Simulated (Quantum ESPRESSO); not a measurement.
Write an ASE script for Quantum ESPRESSO 7.5 that does the following.

```
Task                : relaxation of cell and atoms
Functional          : PBEsol
Potentials or basis : GBRV 1.5 PBEsol
Cutoff              : 612 eV
Density cutoff      : 4898 eV
k mesh              : 8 × 8 × 8
Occupations         : fermi-dirac, width 0.05 eV
Spin                : no spin polarisation
ASE optimiser       : BFGS
Mixing beta         : 0.5
Most SCF iterations : 120
SCF threshold       : 4e-10 Ry
```

The structure of TiAu lies in TiAu.cif:

```cif
data_TiAu
_cell_length_a 3.25400000
_cell_length_b 3.25400000
_cell_length_c 3.25400000
_cell_angle_alpha 90.00000000
_cell_angle_beta 90.00000000
_cell_angle_gamma 90.00000000
_space_group_name_H-M_alt 'P1'
_space_group_name_Hall 'P 1'
_space_group_IT_number 1
loop_
_space_group_symop_operation_xyz
'x,y,z'
loop_
_atom_site_label
_atom_site_type_symbol
_atom_site_symmetry_multiplicity
_atom_site_Wyckoff_symbol
_atom_site_fract_x
_atom_site_fract_y
_atom_site_fract_z
_atom_site_occupancy
Au1 Au 1 a 0.0000000000 0.0000000000 0.0000000000 1
Ti1 Ti 1 a 0.5000000000 0.5000000000 0.5000000000 1
```

Measurements of this composition are mostly on another form, of space group No. 51.

The input as run:

run.py

```python
import numpy as np
from ase.calculators.espresso import Espresso, EspressoProfile
from ase.io import read

atoms = read('TiAu.cif')

input_data = {
    'control': {'calculation': 'scf', 'prefix': 'pwscf', 'outdir': './tmp', 'tprnfor': True, 'tstress': True, 'disk_io': 'low'},
    'system': {'ecutwfc': 45.0, 'ecutrho': 360.0, 'nbnd': 18, 'occupations': 'smearing', 'smearing': 'fd', 'degauss': 0.00367493},
    'electrons': {'conv_thr': 4e-10, 'electron_maxstep': 120, 'mixing_beta': 0.5},
}
pseudopotentials = {'Au': 'au_pbesol_v1.uspp.F.UPF', 'Ti': 'ti_pbesol_v1.4.uspp.F.UPF'}
profile = EspressoProfile(command='mpirun -n 2 pw.x -nk 2', pseudo_dir='pseudo')
dft = Espresso(profile=profile, input_data=input_data, pseudopotentials=pseudopotentials, kpts=(8, 8, 8), koffset=(0, 0, 0))
atoms.calc = dft

from ase.optimize import BFGS
from ase.filters import FrechetCellFilter
done = BFGS(FrechetCellFilter(atoms), trajectory='opt.traj').run(fmax=0.02, steps=30)
print('converged', done)
print('cell (A)', np.round(atoms.cell.cellpar(), 5))
print(f'energy {atoms.get_potential_energy():.8f} eV')
print('forces (eV/A)')
print(np.round(atoms.get_forces(), 6))
print('stress (eV/A^3, Voigt)')
print(np.round(atoms.get_stress(), 8))
print(f'Fermi level {dft.get_fermi_level():.4f} eV')
```

Potentials or basis: GBRV 1.5 PBEsol.

Launch:

```console
$ OMP_NUM_THREADS=1 python run.py
```

Results of the run:

```json
{
  "Relaxed volume": "16.62 Å³/atom",
  "Relaxed cell": "a = 3.215 Å, b = 3.215 Å, c = 3.215 Å, α = 90.00°, β = 90.00°, γ = 90.00°",
  "Space group after relaxing (to 0.05 Å)": "Pm-3m (No. 221)",
  "Energy gained by relaxing": "10.2 meV/atom",
  "Ionic steps": "4",
  "Pressure after relaxing": "0.0 GPa",
  "Band gap on the k mesh": "none (metal or under the smearing width)"
}
```

Wall time 120 s on 2 MPI ranks on Intel(R) Xeon(R) Processor @ 2.50GHz (Skylake/Cascade Lake), with other jobs on the host, peak memory 0.3 GiB a rank.
